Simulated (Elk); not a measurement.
Bands of Co

```yaml
crystal:
  lattice:
    - [2.48736, 0.00000, 0.00000]
    - [-1.24368, 2.15412, 0.00000]
    - [0.00000, 0.00000, 4.06329]
  atoms:
    - { symbol: Co, position: [0.66667, 0.33333, 0.25986] }
    - { symbol: Co, position: [0.33333, 0.66667, 0.74014] }
```

Atom numbers follow the list: Co1, Co2.

Structure from Materials Project entry mp-1271142 (possibly hypothetical), not relaxed further.

Runs of this kind can end on a higher state of the open shell or of the magnetic order, so this needn't be the ground state of the method.

These are results of DFT, PBE, all-electron APW+lo, Dirac cores, scalar-relativistic bands in Elk 11.2.3 with local patches, not measurements.

Settings: a Γ-centred 13×13×7 k mesh, Fermi–Dirac smearing of 0.0816 eV, R·Kmax = 8 on the mean sphere radius, lmax = 10, spin-polarised from start moments Co1 up, Co2 up, ending with a cell moment of 3.22 μB; no run of a second program bears this one out, and levels, gaps and moments can depend on Elk's basis and start.

Points in fractions of the reciprocal vectors of this cell: Γ (0, 0, 0), M (0.5, 0, 0), K (0.333, 0.333, 0), A (0, 0, 0.5), L (0.5, 0, 0.5), H (0.333, 0.333, 0.5). The path joins them by straight lines in the order Γ–M–K–Γ–A–L–H–A–L; legs that retrace an earlier one aren't tabulated. Energies are in eV from the Fermi level.

Problem. Metal or insulator at this level of theory?

Solution. No gap opens: metallic or semimetallic.

Problem. Tabulate bands 11 to 17 of the spin-down channel, counted from the lowest band of the run, along the path.

Solution. 
```tsv
k (1/Å)	point	band 11	band 12	band 13	band 14	band 15	band 16	band 17
0.00	Γ	-0.98	-0.66	-0.66	-0.28	-0.09	-0.09	1.06
0.29		-0.82	-0.80	-0.70	-0.54	-0.19	-0.17	1.11
0.58		-1.04	-0.57	-0.44	-0.31	-0.29	0.02	1.20
0.88		-1.10	-0.82	-0.72	0.34	0.38	0.58	1.26
1.17		-1.03	-0.99	-0.78	0.97	1.12	1.30	1.38
1.46	M	-1.10	-1.07	-0.66	1.20	1.31	1.37	2.52
1.67		-1.15	-1.09	-0.64	1.20	1.23	1.26	2.74
1.88		-1.28	-1.16	-0.56	0.97	1.16	1.16	3.37
2.09		-1.39	-1.27	-0.44	0.80	1.05	1.07	4.31
2.30	K	-1.38	-1.38	-0.36	0.88	0.88	1.04	5.27
2.58		-1.45	-1.14	-0.51	0.57	1.08	1.17	3.32
2.86		-1.36	-0.82	-0.79	0.21	1.05	1.15	1.82
3.14		-1.19	-0.92	-0.51	-0.15	0.42	0.80	1.18
3.42		-1.01	-0.61	-0.52	-0.32	-0.30	0.08	1.16
3.70		-0.82	-0.76	-0.76	-0.52	-0.25	-0.11	1.10
3.98	Γ	-0.98	-0.66	-0.66	-0.28	-0.09	-0.09	1.06
4.24		-1.04	-0.80	-0.72	-0.72	0.06	0.06	1.04
4.50		-1.09	-1.09	-0.88	-0.88	0.39	0.39	0.95
4.76	A	-1.04	-1.04	-1.02	-1.02	0.65	0.65	0.79
5.00		-1.08	-1.06	-0.95	-0.91	0.64	0.70	0.78
5.24		-1.23	-1.14	-0.70	-0.62	0.61	0.76	0.85
5.49		-1.31	-1.16	-0.42	-0.23	0.67	0.78	1.09
5.73		-0.97	-0.80	-0.27	0.05	0.89	0.93	1.37
5.97		-0.25	-0.23	-0.08	0.14	1.16	1.20	1.71
6.22	L	-0.25	0.16	0.16	0.28	1.28	1.31	1.98
6.43		-0.62	-0.47	0.21	0.37	1.11	1.23	2.66
6.64		-1.26	-1.20	-0.08	0.23	1.09	1.18	3.87
6.85		-1.72	-1.72	-0.33	0.05	1.08	1.12	5.26
7.06	H	-1.74	-1.74	-0.41	0.00	1.07	1.07	6.32
7.34		-1.81	-1.61	-0.42	-0.04	1.15	1.16	4.48
7.62		-1.56	-1.50	-0.46	-0.10	1.20	1.27	2.45
7.90		-1.51	-1.41	-0.38	-0.13	0.93	0.99	1.36
8.18		-1.32	-1.22	-0.59	-0.49	0.64	0.73	0.96
8.46		-1.10	-1.08	-0.91	-0.88	0.63	0.71	0.79
8.74	A	-1.04	-1.04	-1.02	-1.02	0.65	0.65	0.79
```

Timing: the Elk run behind this (2 atoms in its input) took 7.9 min of wall time on one thread (processor not recorded). Launch command: `OMP_NUM_THREADS=1 elk`.
